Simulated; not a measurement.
# Electric field gradients in ZnC2O4

The cell is a Materials Project structure (computed, not necessarily an observed phase), taken as it stands.

```cif
data_ZnC2O4
_symmetry_space_group_name_H-M 'P2_1/c'
_symmetry_Int_Tables_number 14
_cell_length_a 5.3844
_cell_length_b 5.3117
_cell_length_c 6.3235
_cell_angle_alpha 90.000
_cell_angle_beta 119.588
_cell_angle_gamma 90.000
loop_
_atom_site_label
_atom_site_type_symbol
_atom_site_symmetry_multiplicity
_atom_site_Wyckoff_symbol
_atom_site_fract_x
_atom_site_fract_y
_atom_site_fract_z
Zn Zn 2 a 0.0000 0.0000 0.0000
C C 4 e 0.5456 0.1124 0.0900
O7 O 4 e 0.3610 0.3009 0.6393
O9 O 4 e 0.2012 0.8046 0.8242
```

One atom of each set is listed.

Computed with an electronic-structure code: DFT, PBE, plane waves and PAW, scalar-relativistic, 420 eV cutoff, Γ-centred 7×6×6 k-points, Fermi–Dirac smearing 0.05 eV.

V_zz is the principal component of the electric field gradient with the largest magnitude, η = (V_xx − V_yy)/V_zz and C_Q = eQV_zz/h.

⁶⁷Zn: I = 5/2, Q = 122.0 mb; ¹⁷O: I = 5/2, Q = -25.58 mb. Nuclear quadrupole moments: year-2017 set (Pyykkö).

```csv
site,atoms,first shell,V_zz (10²¹ V/m²),η,C_Q (MHz)
Zn,2,6 O at 2.00–2.41 Å,-8.52,0.96,-25.1
C,4,"2 O at 1.27 Å, 1 C at 1.55 Å; also 3 Zn at 2.77–3.27 Å",3.36,0.41,–
O7,4,"1 C at 1.27 Å, 1 Zn at 2.00 Å, angle 114°",9.46,0.95,-5.85
O9,4,"1 C at 1.27 Å, 2 Zn at 2.16–2.41 Å",9.17,0.84,-5.67
```

At C V_zz stands upright on the plane through its three neighbours (within 1°).

C has no stable isotope with a ground-state quadrupole moment in the table, so no C_Q is given.

The largest force is 0.3 eV/Å, so the atoms aren't at the calculated equilibrium and relaxing them would move these values. Where η is near 1 the sign of V_zz means little.

Timing: a run of the calculation behind this (14 atoms in its input) needed 27 s on one thread of AMD EPYC 9R45 (Zen 5). The command was `dft run input.yaml --threads 1 --pin off --max-ram 2560MiB --backend cpu --events-out ev --progress --plain --runs-dir out`. The host was shared, so the time is rough. The program was a development build.
